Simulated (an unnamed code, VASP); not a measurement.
# One calculation of CuO, two programs

```
CELL_PARAMETERS angstrom
1.99097 -2.15355 0.00000
1.99097 2.15355 0.00000
0.00000 0.00000 5.15593
ATOMIC_POSITIONS crystal
Cu 0.50000 0.00000 0.00000
Cu 0.00000 0.50000 0.50000
O 0.50000 0.50000 0.25000
O 0.50000 0.50000 0.75000
```

Measurements of this composition are mostly on another form, of space group No. 15.

Alike in both runs: task single point; functional PBEsol; k mesh 5 × 5 × 3; occupations fermi-dirac, width 0.03 eV; no spin polarisation.

```csv
,VASP,unnamed code
version,VASP 6.6.1,unnamed code
potentials or method,"VASP PAW PBE potentials, release 64 (Cu, O), cutoff 520 eV","all-electron LAPW, scalar-relativistic"
```

The unnamed code gave:

- gap on the k mesh at the Fermi level (eV): none
- pressure (GPa): -6.3
- largest component of the traceless stress (GPa): 1.46

Q: Estimate VASP's values.

A: gap on the k mesh at the Fermi level (eV): none; pressure (GPa): -5.6; largest component of the traceless stress (GPa): 1.27.

A gap of «none» marks a metal or a gap that the smearing closes. The unnamed code ran all-electron here, so the differences hold the error of VASP's frozen core and of both bases.

Caveats: the k mesh is coarse (spacing up to 0.43 Å⁻¹), so the values aren't converged; the run has no spin polarisation; semilocal functionals often make such compounds metallic where correlation or magnetic order opens a gap, which also shifts bond lengths; the PAW data sets were made with another functional, which shifts forces and pressure a little (VASP); the k mesh is thin for a metal, which can move the energy by tens of meV per atom (unnamed code).

Time and hardware:

- unnamed code: 2.4 s of wall time on 2 threads of an AMD EPYC 9R45 (Zen 5), started by `dft run input.yaml --threads 2 --pin off --max-ram 8192MiB --backend cpu --events-out ev --progress --plain --runs-dir out`.

Each time is that of a single run on a host shared with other jobs, which can slow it. A time includes anything else that the run computed. The unnamed code was a development build. These times show the scale of the cost.
